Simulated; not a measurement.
Density of states of SbPd (P6_3/mmc, a = 4.145 Å, b = 4.145 Å, c = 5.684 Å, α = 90.00°, β = 90.00°, γ = 120.00°), in states per eV and primitive cell, averaged over bins of 0.4 eV. All numbers below come from DFT PBE, scalar-relativistic, plane waves, PAW.

Plane waves to 420 eV, a k mesh through Γ of 12×12×8 on the computed 4-atom cell and Gaussian smearing (0.10 eV); no spin polarisation.

The cell is relaxed at this level. The states (both spins) are summed by tetrahedra on a 18×18×12 mesh at the self-consistent density. Energies are bin centres; the table starts no lower than −8 eV and ends at 6 eV, or lower where the solved bands end.

It is a metal at this level.

```csv
E − E_F (eV),total,Pd 4d,Sb 5p,Sb 5s,Pd 4s
-5.85,0.86,0.28,0.53,0.01,0.02
-5.45,2.31,0.76,1.44,0.03,0.03
-5.05,4.71,2.23,2.35,0.04,0.03
-4.65,4.80,3.32,1.38,0.04,0.01
-4.25,6.12,4.65,1.36,0.03,0.01
-3.85,5.86,4.61,1.10,0.07,0.00
-3.45,6.66,5.16,1.28,0.12,0.01
-3.05,8.85,7.74,0.90,0.09,0.00
-2.65,7.34,6.34,0.81,0.08,0.01
-2.25,6.27,5.40,0.65,0.12,0.00
-1.85,2.15,1.23,0.75,0.09,0.00
-1.45,2.23,1.09,0.96,0.09,0.00
-1.05,2.15,0.95,1.02,0.10,0.00
-0.65,2.39,1.02,1.13,0.15,0.00
-0.25,2.07,0.78,1.05,0.16,0.00
0.15,1.97,0.55,1.14,0.18,0.00
0.55,1.80,0.43,1.14,0.13,0.00
0.95,1.36,0.29,0.89,0.08,0.00
1.35,2.08,0.41,1.39,0.10,0.00
1.75,1.93,0.35,1.32,0.06,0.00
2.15,1.80,0.29,1.28,0.04,0.00
2.55,1.93,0.28,1.41,0.03,0.00
2.95,1.80,0.27,1.38,0.01,0.00
3.35,0.59,0.08,0.42,0.00,0.00
3.75,0.38,0.01,0.04,0.00,0.00
4.15,0.76,0.02,0.07,0.00,0.00
4.55,2.01,0.04,0.18,0.00,0.00
4.95,2.71,0.04,0.24,0.00,0.00
5.35,1.97,0.03,0.16,0.00,0.00
5.75,1.75,0.02,0.11,0.00,0.00
```

The columns after the total are the Löwdin projections on the occupied valence shells of the potentials. The rest of the total lies in shells that are empty in the free atom, which aren't projected, and between the atoms.

Spin-orbit coupling is left out, which matters for the bands of heavy elements.

Cost: 1 run of about 1.1 core-minutes, on Intel Xeon Platinum 8375C (Ice Lake) (shared hosts).